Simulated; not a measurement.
# TiFeH2: reading a single point

```xyz
8
Lattice="4.7169 0.0000 0.0000 -0.5776 4.6703 0.0000 0.0000 0.0000 2.8403" Properties=species:S:1:pos:R:3 pbc="T T T"
H     0.0000    0.0000    0.0000
Ti    1.1590    1.0788    1.4202
Ti    2.9803    3.5914    1.4202
H     2.3584    0.0000    0.0000
H    -0.2888    2.3351    1.4202
H     2.0696    2.3351    0.0000
Fe    0.5183    3.4373    0.0000
Fe    3.6210    1.2330    0.0000
```

Level: PBE, no spin polarisation; 420 eV; 5×5×8 Γ-centred mesh; fermi-dirac occupations (width 0.1 eV); the program, fixed geometry.

Formation energy: -0.24 eV an atom against the elements' usual phases (free molecules for gases, crystals otherwise, with no correction for O₂ or N₂), so it is bound against them; other compounds may still compete. Relaxing would lower it.
Contacts: H–Fe at 1.65 Å: least valence density 0.60 e/Å³ and ELF 0.25 there. Ti–H at 1.92 Å: least valence density 0.32 e/Å³ and ELF 0.15 there. Both are smooth PAW fields, read partly inside the augmentation spheres.
Charges: Bader charges in e: Ti +1.29, Fe -0.26, H -0.57 to -0.47. In the mean Ti gives up most and H takes most.
At the Fermi level: It is a metal, with about 5.9 states/eV a cell as the mean within 0.25 eV of the Fermi level, mostly Fe d (51 %) and Ti d (42 %).
Stress: The pressure is -6.4 GPa (compression positive), so with the atoms held at these fractions the cell would first shrink; the forces are large, so a full relaxation may end otherwise. The principal stresses -7.7, -7.0, -4.5 GPa differ, so its shape would change too.

Origin: a database entry at a rescaled volume. Caveats: no spin polarisation, so a magnetic state may lie lower.

Run time: the run behind this (8 atoms in its input) needed 71 s of wall time on one thread (processor not recorded). The program was a development build.
